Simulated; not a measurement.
SrPb at several levels of theory

One geometry, relaxed with PBE, and single points on it; plane waves with PAW potentials, scalar-relativistic unless the row names spin-orbit coupling. No spin polarisation. Meshes are on the primitive cell of 4 atoms. Gaps are the least over mesh and band path; pressure is positive in compression. Smearing is Gaussian, 0.10 eV.

Space group Cmcm (No. 63). a = 5.127 Å, b = 12.417 Å, c = 4.698 Å, α = 90.00°, β = 90.00°, γ = 90.00°
| atom | site | symmetry | x | y | z |
| --- | --- | --- | --- | --- | --- |
| Sr | 4c | m2m | 0.0000 | 0.1335 | 0.2500 |
| Pb | 4c | m2m | 0.0000 | 0.4152 | 0.2500 |

```tsv
level	cutoff (eV)	k mesh	gap (eV)	pressure (GPa)	rough cost with bands (core-min)
PBE	420	10×10×10	0	0.0	8
```

Problem. What does LDA give on the same cell?

Solution.
```csv
level,cutoff (eV),k mesh,gap (eV),pressure (GPa),rough cost with bands (core-min)
LDA,420,10×10×10,0,-2.9,7
```

Spin-orbit coupling is left out except in a row that names it, which matters for the bands of heavy elements.

Hardware for the timed runs behind this: one thread of Intel Xeon at 2.5 GHz (Skylake/Cascade Lake). The hosts were shared with other jobs. The program was a development build.
